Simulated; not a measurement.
Field gradients at the nuclei in SrZn2N2

The cell is a computed structure from the Materials Project (it need not be an observed phase), atoms as given.

Space group C2/m (No. 12); a = 6.4012, b = 10.4060, c = 6.3244 Å, β = 90.02°.

| site | Wyckoff | site symmetry | x | y | z |
| --- | --- | --- | --- | --- | --- |
| Sr1 | 4h | 2 | 0.5000 | 0.1753 | 0.5000 |
| Sr3 | 2b | 2/m | 0.5000 | 0.0000 | 0.0000 |
| Zn4 | 8j | 1 | 0.3575 | 0.6624 | 0.1379 |
| Zn8 | 4i | m | 0.1314 | 0.0000 | 0.3507 |
| N10 | 8j | 1 | 0.1948 | 0.8326 | 0.1969 |
| N14 | 4i | m | 0.7614 | 0.0000 | 0.3217 |

One atom of each set is listed; the run and its k-mesh use a cell of 15 atoms with edges of 6.11, 6.11, 6.32 Å.

The numbers come from a DFT calculation (PBE, plane waves and PAW, scalar-relativistic, 420 eV cutoff, Γ-centred 5×5×5 k-points, Fermi–Dirac smearing 0.02 eV).

Conventions: |V_zz| ≥ |V_yy| ≥ |V_xx|, η = (V_xx − V_yy)/V_zz, C_Q = eQV_zz/h.

87Sr: I = 9/2, Q = 305.0 mb; ⁶⁷Zn: I = 5/2, Q = 122.0 mb; 14N: I = 1, Q = 20.44 mb. Quadrupole moments are those of Pyykkö's year-2017 table.

```json
{"site": "Sr1", "atoms": "2", "first shell": "6 N at 2.72–2.81 Å", "V_xx, V_yy, V_zz (10²¹ V/m²)": "-0.32, -3.09, 3.42", "η": "0.81", "C_Q (MHz)": "25.2"}
{"site": "Sr3", "atoms": "1", "first shell": "6 N at 2.63–2.90 Å", "V_xx, V_yy, V_zz (10²¹ V/m²)": "0.62, 6.71, -7.33", "η": "0.83", "C_Q (MHz)": "-54.0"}
{"site": "Zn4", "atoms": "4", "first shell": "4 N at 2.09–2.19 Å", "V_xx, V_yy, V_zz (10²¹ V/m²)": "-0.13, -2.57, 2.70", "η": "0.90", "C_Q (MHz)": "7.95"}
{"site": "Zn8", "atoms": "2", "first shell": "4 N at 2.04–2.38 Å; also 1 Zn at 2.53 Å", "V_xx, V_yy, V_zz (10²¹ V/m²)": "-0.92, -5.65, 6.57", "η": "0.72", "C_Q (MHz)": "19.4"}
{"site": "N10", "atoms": "4", "first shell": "4 Zn at 2.04–2.19 Å; also 3 Sr at 2.74–2.90 Å", "V_xx, V_yy, V_zz (10²¹ V/m²)": "0.50, 1.79, -2.29", "η": "0.56", "C_Q (MHz)": "-1.13"}
{"site": "N14", "atoms": "2", "first shell": "4 Zn at 2.14–2.38 Å, 3 Sr at 2.63–2.72 Å", "V_xx, V_yy, V_zz (10²¹ V/m²)": "0.17, 0.73, -0.90", "η": "0.63", "C_Q (MHz)": "-0.444"}
```

Without spin–orbit coupling (the program notes it for Sr) the gradients can shift by some per cent, and by up to a factor of two, as the program warns. With a gap of 0.4 eV on this mesh, small gradients can still move by 0.1 × 10²¹ V/m² or more as the k-mesh gets denser.

Time and hardware: the run behind this (15 atoms in its input) took 81 s (wall time) on one thread of Arm Neoverse V1, with a peak memory of 0.78 GiB. Launch command: `dft run input.yaml --threads 1 --pin off --max-ram 3072MiB --backend cpu --events-out ev --progress --plain --runs-dir out`. The host was shared, and the program was a development build.
